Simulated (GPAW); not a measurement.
Here is a GPAW 26.7.0 calculation.

The input run.py:

```python
import numpy as np
from ase.dft.bandgap import bandgap
from ase.io import read, write
from ase.units import GPa
from gpaw import GPAW, PW
from gpaw.spinorbit import soc_eigenstates

atoms = read('POSCAR')
atoms.set_initial_magnetic_moments([0.0, 4.0])

calc = GPAW(mode=PW(600),
            xc='MGGA_X_R2SCAN+MGGA_C_R2SCAN',
            kpts={'size': (7, 7, 5), 'gamma': True},
            occupations={'name': 'fermi-dirac', 'width': 0.05},
            nbands=29,
            convergence={'density': 1e-05, 'energy': 1e-05},
            maxiter=150,
            txt='gpaw.txt')
atoms.calc = calc
energy = atoms.get_potential_energy()
forces = atoms.get_forces()
stress = atoms.get_stress()
calc.write('gs.gpw')
write('result.traj', atoms)
print(f'Energy: {energy:.6f} eV')
print('Forces (eV/A):')
print(forces.round(4))
print('Stress (GPa):', (stress / GPa).round(3))
print('Moments:', calc.get_magnetic_moments().round(3))
print('Fermi level:', round(calc.get_fermi_level(), 4), 'eV')
print(f'Gap: {bandgap(calc)[0]:.4f} eV, direct: {bandgap(calc, direct=True)[0]:.4f} eV')

path = atoms.cell.bandpath('GXMGZRAZ,XR,MA', npoints=80, eps=1e-4)
bs_calc = calc.fixed_density(kpts=path, symmetry='off', nbands=40,
                             convergence={'bands': 'CBM+6.0', 'eigenstates': 1e-6}, txt='bands.txt')
bs = bs_calc.band_structure()
bs.write('bs.json')
print(f'Gap on the path: {bandgap(bs_calc)[0]:.4f} eV')

soc = soc_eigenstates(bs_calc, theta=54.7, phi=45, ignore_xc_potential=True)
np.savetxt('soc_bands.dat', soc.eigenvalues(), fmt='%.4f')
mesh = soc_eigenstates('gs.gpw', theta=54.7, phi=45, ignore_xc_potential=True)
np.savetxt('soc_mesh.dat', mesh.eigenvalues(), fmt='%.4f')
print('Fermi level with spin-orbit coupling:', round(mesh.fermi_level, 4), 'eV')
```

Contents of POSCAR:

```
MnPt
1.0
    2.8300000000      0.0000000000      0.0000000000
    0.0000000000      2.8300000000      0.0000000000
    0.0000000000      0.0000000000      3.6600000000
Pt Mn
1 1
Direct
    0.5000000000      0.5000000000      0.5000000000
    0.0000000000      0.0000000000      0.0000000000
```

Potentials or basis: GPAW PAW data sets (gpaw-data 1.2.1), pw.

The run is started by

```bash
$ OMP_NUM_THREADS=1 python run.py
```

(1) Predict the pressure.

(2) What does it give for the net moment?

(3) What does it give for the band gap along the path?

## Answers

(1) 6.5 GPa.

(2) 4.38 μB per cell.

(3) none (metal or under the smearing width).

Caveat: spin-orbit coupling was added after a scalar SCF, so levels and gaps hold it while energy, forces, pressure and moments don't; this program's spin-orbit splittings come out too wide for heavy elements; the PAW data sets were made with another functional, which shifts forces and pressure a little.

Time and hardware: the r2SCAN band structure behind this (2 atoms in its input) took 3.4 min of wall time on one thread of Arm Neoverse V1. The host was shared, so the time is rough.
